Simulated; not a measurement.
## How TiAu answers to pressure

```cif
data_structure
_symmetry_space_group_name_H-M 'Pm-3m'
_symmetry_Int_Tables_number 221
_cell_length_a 3.2789
_cell_length_b 3.2789
_cell_length_c 3.2789
_cell_angle_alpha 90.000
_cell_angle_beta 90.000
_cell_angle_gamma 90.000
_cell_volume 35.25
loop_
_atom_site_label
_atom_site_type_symbol
_atom_site_symmetry_multiplicity
_atom_site_Wyckoff_symbol
_atom_site_fract_x
_atom_site_fract_y
_atom_site_fract_z
_atom_site_occupancy
Ti1 Ti 1 b 0.50000 0.50000 0.50000 1
Au1 Au 1 a 0.00000 0.00000 0.00000 1
```

The runs use the primitive cell with vectors (3.279, 0.000, 0.000), (0.000, 3.279, 0.000), (0.000, 0.000, 3.279) Å, to which the k mesh refers.

The structure is cubic, space group Pm-3m (No. 221). The conventional cell has a = 3.279 Å, b = 3.279 Å, c = 3.279 Å, α = 90.00°, β = 90.00°, γ = 90.00°. Ti (site symmetry m-3m) is surrounded by 8 Au at 2.84 Å. Au (site symmetry m-3m) has 8 Ti at 2.84 Å as nearest neighbours.

The cell is the one relaxed in the Materials Project (mp-11259), not relaxed further here; entries there can be hypothetical.

Other magnetic orders may lie lower; this is the state that the run reached.

Spin–orbit coupling is left out, though it moves levels of the heavy atoms by tenths of an eV or more.

Theory: DFT, PBEsol, all-electron LAPW, scalar-relativistic.

The runs use a Γ-centred 10×10×10 k mesh, Fermi–Dirac smearing of 0.03 eV, basis error target 0.5 meV/atom, spin-polarised from start moments Ti1 1 μB.

The cell is scaled evenly with fractional coordinates held.

```csv
V/V(cell),P (GPa),cell moment (μB)
0.9500,-0.49,0.423
0.9750,-4.08,0.575
1.0000,-6.60,1.024
1.0250,-9.35,1.066
```

Q: From the rows at 0.9750 and 1.0250, what is the bulk modulus at the cell's volume?

A: B = −ΔP/Δln V = −[(-9.35) − (-4.08)]/0.05001 = 105.4 GPa. This is the modulus at -6.60 GPa, not at zero pressure.

In a magnetic metal the moment, and with it the modulus, depend on the k mesh by some per cent, and the slopes vary along the table.

Q: How does the moment scale with volume?

A: dln M/dln V = ln(1.066/0.575)/0.05001 = 12.3: expansion raises it.

Q: Predict the row at V/V(cell) = 1.0500. How far is a linear estimate of P off?

A: P = -11.73 GPa, moment 1.100 μB. The linear estimate P(cell) − B ln(V/V(cell)) = -11.74 GPa misses by 0.01 GPa.

Run times: 5 timed runs behind this (inputs of 2 atoms) took 58 s to 2.5 min of wall time each (median 72 s), on one thread of Arm Neoverse V1. Launch command: `dft run input.yaml --threads 1 --pin off --max-ram 3072MiB --backend cpu --events-out ev --progress --plain --runs-dir out`. The hosts were shared, and the program was a development build.
